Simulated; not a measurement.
## ThSeO in the PbFCl-type structure

**What was measured.** A measured cell of tetragonal ThSeO (space group P4/nmm) at 100 K, from the Crystallography Open Database (2012, doi:10.1021/ic300510x), has a, c = 4.018, 7.020 Å and 18.89 Å³/atom.

The computed numbers are results of PBE, scalar-relativistic (no spin polarisation) in a plane-wave PAW code at 420 eV, 8×8×4 k-mesh, Gaussian smearing of 0.05 eV. The datasets are the program's generated set soft_2.

```
Th O Se
1.0
     4.03868    0.00000    0.00000
     0.00000    4.03868    0.00000
     0.00000    0.00000    7.10298
Th O Se
2 2 2
Direct
  0.50000 0.00000 0.18747
  0.00000 0.50000 0.81253
  0.00000 0.00000 0.00000
  0.50000 0.50000 0.00000
  0.50000 0.00000 0.63636
  0.00000 0.50000 0.36364
```

The start was a prototype's sites filled with these elements; the Crystallography Open Database holds the compound in this structure.

The geometry was relaxed with PBE and stays fixed; the gap of the first row includes a band path, the others are on their meshes. A negative pressure means that the level wants a smaller cell.

| level | k-mesh | gap (eV) | P (GPa) | f electrons (Löwdin) | rough cost (core-min) |
| --- | --- | --- | --- | --- | --- |
| PBE | 8×8×4 | 0.79 | 0.0 | 0.69 | – |

Task: What do the gap and the pressure become under HSE06 (4×4×4)?

Result: Gap 1.59 eV, pressure -2.5 GPa; cost about 2.4 core-minutes.

Task: Give the gap and the pressure for LDA (8×8×4).

Result: Gap 0.70 eV, pressure -7.4 GPa; cost of the order of 15 core-seconds.

Task: Give the gap and the pressure for PBE with spin–orbit coupling (8×8×4).

Result: Gap 0.58 eV, pressure -0.1 GPa; cost about 2.4 core-minutes.

Task: What do the gap and the pressure become under PBEsol (8×8×4)?

Result: Gap 0.70 eV, pressure -4.8 GPa; cost roughly 15 core-seconds.

Task: Give the gap and the pressure for r²SCAN (8×8×4, 500 eV).

Result: Gap 1.21 eV, pressure -0.7 GPa; cost of the order of 40 core-seconds.

**Reading the ladder.**

The pressures rise from LDA over PBEsol to PBE. The gradient terms favour an uneven density and so weaken the binding; PBEsol's are smaller than PBE's, and LDA has none.

Spin–orbit coupling narrows the gap on the mesh by 0.21 eV: it mixes and splits the levels near the band edges, and the outer parts move into the gap.

HSE06 widens the gap from 0.79 to 1.59 eV (meshes differ): its quarter of short-range exact exchange removes part of the self-interaction that holds occupied states too high in PBE.

**Against experiment.** PBE gives 4.039, 7.103 Å and 19.31 Å³/atom, +2.2 % in volume (+0.7 % in length) from the database's cell. PBE usually overestimates volumes by a few per cent. Spin–orbit coupling, left out, also moves the volume of such heavy elements' compounds.

Semilocal functionals underestimate band gaps, commonly by a third or more.

The hybrid's mesh is coarser. The hybrid's pressure is less tightly converged. Pressures are a third of the stress tensor's trace; costs are rough, on shared cores (Arm Neoverse V2).
